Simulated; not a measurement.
**Al2Ru: computed properties**

All numbers below come from an electronic-structure code, DFT PBE, scalar-relativistic, plane waves, PAW.

Plane waves to 420 eV, a k mesh through Γ of 10×10×10 on the computed 6-atom cell and Gaussian smearing (0.01 eV); no spin polarisation.

The structure is relaxed at this level of theory with its symmetry kept, and needn't be the ground state of this composition.

```cif
data_structure
_symmetry_space_group_name_H-M 'Fddd:1'
_symmetry_Int_Tables_number 70
_cell_length_a 4.7381
_cell_length_b 8.0526
_cell_length_c 8.8354
_cell_angle_alpha 90.000
_cell_angle_beta 90.000
_cell_angle_gamma 90.000
_cell_volume 337.11
loop_
_atom_site_label
_atom_site_type_symbol
_atom_site_symmetry_multiplicity
_atom_site_Wyckoff_symbol
_atom_site_fract_x
_atom_site_fract_y
_atom_site_fract_z
_atom_site_occupancy
Al1 Al 16 f 0.75000 0.57901 0.25000 1
Ru1 Ru 8 b 0.75000 0.25000 0.25000 1
```

Formation energy from the elements' standard states (uncorrected)?

-0.692 eV/atom.

Kohn–Sham band gap?

0.08 eV.

Orbital (Löwdin) character of the top 1 eV of the valence band?

Al 3p 49 %, Ru 4d 41 %.

Orbital (Löwdin) character of the lowest 1 eV of the conduction band?

Ru 4d 58 %, Al 3p 33 %.

Bulk modulus?

167 GPa.

Its pressure derivative?

4.4.

Bader charge by site (e)?

Al (4 in the cell) 1.52, Ru (2 in the cell) -3.05.

It was relaxed from a Materials Project cell. Kohn–Sham gaps at this level usually fall short of measured ones. Löwdin shares on free-atom orbitals overweight diffuse shells in the empty bands.

Wall time of the runs with 6 atoms in the input, where recorded: PBE cell relaxation, 87 s; PBE single point, 2.7 min. They ran on one thread of Intel Xeon Platinum 8259CL (Skylake/Cascade Lake). Launch command: `dft run input.yaml --threads 1 --pin off --max-ram 2560MiB --backend cpu --events-out ev --progress --plain --runs-dir out`. The times give a sense of scale, and aren't a controlled comparison. The hosts were shared with other jobs. The program was a development build.
